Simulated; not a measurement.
# NbB2 (P6/mmm): zero-pressure volume and bulk modulus with PBE + D3(BJ)-ATM

The task here is to estimate one member of a computed series from the others.

Method: DFT PBE + D3(BJ)-ATM, scalar-relativistic, plane waves, PAW.

1 further run of the same task is left out (set aside as unsound or not needed). Runs told in other sessions of the task aren't counted.

### The system as given

The structure is hexagonal, space group P6/mmm (No. 191). Conventional cell: a = 3.074 Å, b = 3.074 Å, c = 3.346 Å, α = 90.00°, β = 90.00°, γ = 120.00°. Nb (site symmetry 6/mmm) is surrounded by 12 B at 2.44 Å. Around B (site symmetry -6m2) lie 3 B at 1.77 Å and 6 Nb at 2.44 Å.

Structure file:

```cif
data_structure
_symmetry_space_group_name_H-M 'P6/mmm'
_symmetry_Int_Tables_number 191
_cell_length_a 3.0743
_cell_length_b 3.0743
_cell_length_c 3.3465
_cell_angle_alpha 90.000
_cell_angle_beta 90.000
_cell_angle_gamma 120.000
_cell_volume 27.39
loop_
_atom_site_label
_atom_site_type_symbol
_atom_site_symmetry_multiplicity
_atom_site_Wyckoff_symbol
_atom_site_fract_x
_atom_site_fract_y
_atom_site_fract_z
_atom_site_occupancy
Nb1 Nb 1 a 0.00000 0.00000 0.00000 1
B1 B 2 d 0.33333 0.66667 0.50000 1
```

At PBE, an earlier run found 5.11 GPa for this cell of 9.130 Å³/atom (8×8×8 mesh), a metal on this mesh. The cell is compressed at this level.

The first run:

Contents of input.yaml:

```yaml
crystal:
  lattice:
    - [3.0742534986, 0.0, 0.0]
    - [-1.5371267493, 2.6623816275, 0.0]
    - [0.0, 0.0, 3.3464934288]
  atoms:
    - { symbol: Nb, position: [0.0, 0.0, 0.0] }
    - { symbol: B, position: [0.3333333333, 0.6666666667, 0.5] }
    - { symbol: B, position: [0.6666666667, 0.3333333333, 0.5] }
basis:
  ecutwfc: 420
  ecutrho_ratio: 4
kpoints:
  mp_grid: { grid: [8, 8, 8] }
hamiltonian:
  xc: pbe
  dispersion: d3bjatm
scf:
  occupations: { method: gaussian, width: 0.05 }
output:
  forces: true
  stress: true
  eigenvalues: true
relax:
  f_tol: 0.02
  max_steps: 40
  cell: { stress_tol: 0.2, fix: [volume] }
```

Started as:

```sh
> dft run input.yaml --threads 4 --pin off --max-ram 8192MiB --backend cpu --events-out ev --progress --plain --runs-dir out
```

Steps of the session up to this table: At the given cell; Stepping to 9.047 Å³/atom; Stepping to 9.088 Å³/atom; Volume × 0.98 of the new zero; Volume × 1.02 of the new zero; Volume × 0.96 of the new zero; Volume × 1.04 of the new zero.

One of the session's tables, all rows but one given; the rest of the session is left out.

It belongs to the step «Energy and pressure against volume». 

| volume (Å³/atom) | energy (meV/atom) | pressure (GPa) |
| --- | --- | --- |
| 8.725 | 14.58 | 13.28 |
| 8.907 | ? | ? |
| 9.088 | 0.00 | 0.00 |
| 9.270 | 3.24 | -5.69 |
| 9.452 | 12.63 | -10.83 |

Q: Estimate the row for volume (Å³/atom) = 8.907 from the others.

Worked estimate for «energy (meV/atom)». A straight line through the neighbours (8.725, 14.58) and (9.088, 0.00) gives 14.58 + (0.00 − 14.58) × (8.907 − 8.725) / (9.088 − 8.725) = 7.27; a parabola fitted to 3 rows on both sides gives 3.77.

As computed: energy (meV/atom): 3.51; pressure (GPa): 6.31. In «energy (meV/atom)» the line misses by +3.76 and the parabola by +0.26.

Run times: 8 of the runs behind this (inputs of 3 atoms) took 1.5 to 2.9 s of wall time each (median 2.1 s), on 4 threads of Arm Neoverse V1. Of these: PBE fixed-volume relaxation, 2.9 s. The hosts were shared with other jobs. The program was a development build.
